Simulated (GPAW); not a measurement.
A run of GPAW 26.7.0 is set up as follows.

Contents of run.py:

```python
from ase import Atoms
from ase.calculators.mixing import SumCalculator
from ase.filters import FrechetCellFilter
from ase.io import write
from ase.optimize import BFGS
from dftd3.ase import DFTD3
from gpaw import GPAW, PW, setup_paths

setup_paths.insert(0, '.')

atoms = Atoms(['Al', 'Al'],
              cell=[[2.8124553515, 0.0, 0.0],
                    [-1.4062276757, 2.4356577814, 0.0],
                    [0.0, 0.0, 4.86685]],
              scaled_positions=[[0.3333333333, 0.6666666667, 0.25],
                                [0.6666666667, 0.3333333333, 0.75]],
              pbc=True)

calc = GPAW(mode=PW(600),
            xc='PBEsol',
            kpts={'size': (11, 11, 6), 'gamma': True},
            occupations={'name': 'fermi-dirac', 'width': 0.05},
            nbands=10,
            convergence={'density': 1e-05, 'forces': 0.0001},
            maxiter=150,
            txt='gpaw.txt')
atoms.calc = SumCalculator([calc, DFTD3(method='pbesol', damping='d3zero')])
opt = BFGS(FrechetCellFilter(atoms), trajectory='relax.traj', logfile='-')
done = opt.run(fmax=0.02, steps=60)
calc.write('gs.gpw')
write('result.traj', atoms)
print('Converged:', done)
print('Cell:', atoms.cell.cellpar().round(4))
print('Volume:', round(atoms.get_volume(), 4))
print(atoms.get_scaled_positions().round(5))
```

Potentials or basis: PAW data sets generated in the run's folder for this functional, pw.

Command:

```sh
$ gpaw-setup -f PBEsol Al
$ OMP_NUM_THREADS=1 python run.py
```

**Question.** Predict the relaxed volume.

**Answer.** 16.01 Å³/atom.

**Question.** Estimate the relaxed cell.

**Answer.** a = 2.817 Å, b = 2.817 Å, c = 4.658 Å, α = 90.00°, β = 90.00°, γ = 120.00°.

**Question.** What does it give for the dispersion energy per atom?

**Answer.** -0.133 eV.

Final structure:
```yaml
crystal:
  lattice:
    - [2.81714, 0.00000, 0.00000]
    - [-1.40857, 2.43972, 0.00000]
    - [0.00000, 0.00000, 4.65784]
  atoms:
    - { symbol: Al, position: [0.33333, 0.66667, 0.25000] }
    - { symbol: Al, position: [0.66667, 0.33333, 0.75000] }
```

Caveat: the real-space grid changes only in steps as the cell moves; pairwise dispersion overbinds metals, which lowers pressure and volume.

The PBEsol+D3 cell relaxation behind this (2 atoms in its input) took 37 s of wall time on one thread of Intel Xeon 6975P-C (Granite Rapids). The host was shared with other jobs.
